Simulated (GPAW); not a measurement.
A run of GPAW 26.7.0 is set up as follows.

The input run.py:

```python
from ase import Atoms
from ase.eos import EquationOfState
from ase.io import Trajectory
from ase.units import GPa
from gpaw import GPAW, PW

atoms = Atoms(['Se', 'Zn'],
              cell=[[0.0, 2.8338, 2.8338],
                    [2.8338, 0.0, 2.8338],
                    [2.8338, 2.8338, 0.0]],
              scaled_positions=[[0.75, 0.75, 0.75],
                                [0.0, 0.0, 0.0]],
              pbc=True)

traj = Trajectory('eos.traj', 'w')
volumes, energies = [], []
for x in [0.94, 0.96, 0.98, 1.0, 1.02, 1.04, 1.06]:
    a = atoms.copy()
    a.set_cell(atoms.cell * x**(1 / 3), scale_atoms=True)
    calc = GPAW(mode=PW(600),
                xc='MGGA_X_R2SCAN+MGGA_C_R2SCAN',
                kpts={'size': (8, 8, 8), 'gamma': True},
                occupations={'name': 'fermi-dirac', 'width': 0.05},
                nbands=18,
                convergence={'density': 1e-05, 'energy': 1e-05},
                maxiter=150,
                txt=f'eos-{x:.2f}.txt')
    a.calc = calc
    energies.append(a.get_potential_energy(force_consistent=True))
    volumes.append(a.get_volume())
    p = -a.get_stress()[:3].mean() / GPa
    calc.write(f'eos-{x:.2f}.gpw')
    traj.write(a)
    print(f'{x:.2f} {volumes[-1]:10.4f} A^3 {energies[-1]:14.6f} eV {p:9.3f} GPa', flush=True)

v0, e0, B = EquationOfState(volumes, energies, eos='birchmurnaghan').fit()
print(f'V0 = {v0:.4f} A^3, E0 = {e0:.6f} eV, B0 = {B / GPa:.2f} GPa')
```

Potentials or basis: GPAW PAW data sets (gpaw-data 1.2.1), pw.

Launch:

```sh
$ OMP_NUM_THREADS=1 python run.py
```

Question: What does it give for the equilibrium volume?

Answer: 22.62 Å³/atom (rough: see the caveat).

Question: What does it give for the bulk modulus?

Answer: 66 GPa (rough).

Energy against volume, from the lowest point:
| volume (Å³/atom) | energy (meV/atom) |
| --- | --- |
| 21.391 | 14.97 |
| 21.846 | 5.60 |
| 22.301 | 0.77 |
| 22.757 | 0.00 |
| 23.212 | 2.85 |
| 23.667 | 8.96 |
| 24.122 | 17.97 |

Caveat: the PAW data sets were made with another functional, which shifts forces and pressure a little.

Time and hardware: the r2SCAN equation of state behind this (2 atoms in its input) needed 6.6 min (wall time) on one thread of Arm Neoverse V2. The host was shared with other jobs, which can slow a run.
